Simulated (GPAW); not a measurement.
Runs of GPAW 26.7.0 on Al2O3. The structure is trigonal, space group R-3 (No. 148). The conventional cell has a = 4.798 Å, b = 4.798 Å, c = 13.388 Å, α = 90.00°, β = 90.00°, γ = 120.00°. Around Al (site symmetry 3) lie 6 O at 1.83 to 2.00 Å. Al (site symmetry -3) has 6 O at 1.92 Å as nearest neighbours. Al (site symmetry -3) is surrounded by 6 O at 1.91 Å. Around O (site symmetry 1) lie 4 Al at 1.83 to 2.00 Å. Measurements of this composition are mostly on another form, of space group No. 167.

```tsv
task	level	potentials or basis	band path	band points	eigensolver	gap on the mesh (eV)	pressure (GPa)	V0 of scaled cells (Å³/atom)	B0 (GPa)	largest force (eV/Å)
band structure	LDA	the program's PAW data sets (release 1.2.1) made for this functional, pw	GLB1,BZGX,QFP1Z,LP	60	-	5.99	-1.4	-	-	0.08
band structure	PBEsol	PAW data sets generated in the run's folder for this functional, pw	GLB1,BZGX,QFP1Z,LP	60	-	5.97	5.3	-	-	(a)
band structure	r2SCAN	GPAW PAW data sets (gpaw-data 1.2.1), pw	GLB1,BZGX,QFP1Z,LP	100	-	6.98	3.0	-	-	0.10
band structure	BLYP	PAW data sets generated in the run's folder for this functional, pw	GLB1,BZGX,QFP1Z,LP	60	davidson	6.33	(b)	-	-	(c)
equation of state	LDA	the program's PAW data sets (release 1.2.1) made for this functional, pw	-	-	-	-	-	8.85	244	-
equation of state	PBEsol	PAW data sets generated in the run's folder for this functional, pw	-	-	-	-	-	9.10	227	-
```

Alike in all rows: no spin polarisation; cell as given; k mesh 5 × 5 × 5; cutoff (eV) 800; smearing fermi-dirac 0.05 eV.

Question: Fill in the values left out.

Answer: (a) 0.25; (b) 13.0; (c) 0.27.

Caveats: the cell was scaled at fixed shape and fractional positions, which overstates the stiffness of a crystal with free parameters, most of all of layers and chains (some runs); the PAW data sets were made with another functional, which shifts forces and pressure a little (some runs).

A k mesh can miss the band edges.

Not every run made on this cell is shown here.

Wall-clock times with 10 atoms in the input: BLYP band structure, 4.2 min; LDA band structure, 6.5 min; PBEsol band structure, 6.8 min; LDA equation of state, 18 min; PBEsol equation of state, 19 min; r2SCAN band structure, 37 min. They ran on one thread of various Arm Neoverse and Intel Xeon processors. The times give a sense of scale, and aren't a controlled comparison. The hosts were shared, so the times are rough.
